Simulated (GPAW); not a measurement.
Here is a GPAW 26.7.0 calculation.

run.py

```python
from ase import Atoms
from ase.filters import FrechetCellFilter
from ase.io import write
from ase.optimize import BFGS
from ase.units import GPa
from gpaw import GPAW, PW, setup_paths

setup_paths.insert(0, '.')

atoms = Atoms(['Sn', 'Se', 'S'],
              cell=[[3.76020271, 0.0, 0.0],
                    [-1.880101355, 3.2564310702, 0.0],
                    [0.0, 0.0, 6.36402501]],
              scaled_positions=[[0.3333333333, 0.6666666667, 0.00764606],
                                [0.0, 0.0, 0.7577104],
                                [0.6666666667, 0.3333333333, 0.23464454]],
              pbc=True)

calc = GPAW(mode=PW(600),
            xc='PBEsol',
            kpts={'size': (6, 6, 3), 'gamma': True},
            occupations={'name': 'fermi-dirac', 'width': 0.05},
            nbands=24,
            convergence={'density': 1e-05, 'forces': 0.0001},
            maxiter=150,
            txt='gpaw.txt')
atoms.calc = calc
opt = BFGS(FrechetCellFilter(atoms, scalar_pressure=5 * GPa), trajectory='relax.traj', logfile='-')
done = opt.run(fmax=0.02, steps=60)
calc.write('gs.gpw')
write('result.traj', atoms)
print('Converged:', done)
print('Cell:', atoms.cell.cellpar().round(4))
print('Volume:', round(atoms.get_volume(), 4))
print(atoms.get_scaled_positions().round(5))
```

Potentials or basis: PAW data sets generated in the run's folder for this functional, pw.

Launch:

```sh
$ gpaw-setup -f PBEsol S Se Sn
$ OMP_NUM_THREADS=1 python run.py
```

(1) What does it give for the space group after relaxing (to 0.05 Å)?

(2) What does it give for the band gap on the k mesh?

Answers

(1) P3m1 (No. 156).

(2) 0.65 eV, indirect (least direct gap 1.14 eV).

Caveat: the real-space grid changes only in steps as the cell moves; spin-orbit coupling is left out, which moves the levels of the heavy elements; an odd mesh through Γ misses points on the zone boundary, where band edges often lie; this functional lacks dispersion, which binds the layers, so the pressure and a relaxed spacing across them are unreliable.

Timing: the PBEsol cell relaxation behind this (3 atoms in its input) took 3.4 min of wall time on one thread of Intel Xeon Platinum 8375C (Ice Lake). The host was shared with other jobs, which can slow a run.
